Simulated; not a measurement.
# TiZn3: straining the crystal, a shear that moves c along a

An exercise on one series of results from a longer session: the logs are not shown, and one member is left open.

Method: DFT PBEsol, scalar-relativistic, plane waves, PAW.

2 further runs of the same task are left out: 2 set aside as unsound or not needed.

## The starting structure

Symmetry: Pm-3m, No. 221, cubic system. The conventional cell has a = 3.855 Å, b = 3.855 Å, c = 3.855 Å, α = 90.00°, β = 90.00°, γ = 90.00°. Ti (site symmetry m-3m) has 12 Zn at 2.73 Å in its first shell of neighbours. Around Zn (site symmetry 4/mmm) lie 4 Ti at 2.73 Å and 8 Zn at 2.73 Å.

As a file:

```
Ti Zn
1.0
     3.85518    0.00000    0.00000
     0.00000    3.85518    0.00000
     0.00000    0.00000    3.85518
Ti Zn
1 3
Direct
  0.00000 0.00000 0.00000
  0.00000 0.50000 0.50000
  0.50000 0.00000 0.50000
  0.50000 0.50000 0.00000
```

It is the result of an earlier relaxation at this level (volume 14.32 Å³/atom; gap on the mesh: none (metal)).

The unstrained cell comes from an earlier run at this level (4 atoms, E(σ→0) -12317.4687 eV, gap none (metal)).

The first run:

The input, input.yaml:

```yaml
crystal:
  lattice:
    - [3.8551754193, 0.0, 0.0]
    - [0.0, 3.8551754193, 0.0]
    - [0.0771035084, 0.0, 3.8551754193]
  atoms:
    - { symbol: Ti, position: [0.0, 0.0, 0.0] }
    - { symbol: Zn, position: [0.0, 0.5, 0.5] }
    - { symbol: Zn, position: [0.5, 0.0, 0.5] }
    - { symbol: Zn, position: [0.5, 0.5, 0.0] }
basis:
  ecutwfc: 420
kpoints:
  mp_grid: { grid: [14, 14, 14] }
hamiltonian:
  xc: pbesol
scf:
  occupations: { method: gaussian, width: 0.1 }
output:
  forces: true
  stress: true
  eigenvalues: true
```

Launch:

```sh
$ dft run input.yaml --threads 1 --pin off --max-ram 2560MiB --backend cpu --events-out ev --progress --plain --runs-dir out
```

Steps of the session up to this table: Strain +2.0 %; The cell strained by +4.0 %; At +6.0 %; Strain +8.0 %; Strain +12.0 %.

One of the session's tables, all rows but one given; the rest of the session is left out.

Lengths are those of the vectors of the cell that was run; stresses in GPa:

```
strain (%)  ΔE (meV/atom)  c (Å)
      +0.0            0.0  3.855
      +2.0              ?      ?
      +4.0            6.2  3.858
      +6.0           13.9  3.862
      +8.0           24.7  3.867
     +12.0           55.4  3.883
```

Q: Estimate the row for strain (%) = +2.0 from the others.

Worked estimate for «ΔE (meV/atom)». A straight line through the neighbours (0.0, 0.0) and (4.0, 6.2) gives 0.0 + (6.2 − 0.0) × (2.0 − 0.0) / (4.0 − 0.0) = 3.1; a parabola fitted to 3 rows on both sides gives 1.6.

The run gave: ΔE (meV/atom): 1.6; c (Å): 3.856. In «ΔE (meV/atom)» the line misses by +1.5 and the parabola by 0.0.

ΔE is over the unstrained cell. Stress in GPa, positive in compression, on the Cartesian axes of the input. 

Wall-clock times with 4 atoms in the input: PBEsol cell relaxation, 32 s; PBEsol single point (6 runs), 15 s to 1.7 min each. They ran on one thread of Arm Neoverse V1. This isn't a like-for-like benchmark. The hosts were shared, and the program was a development build.
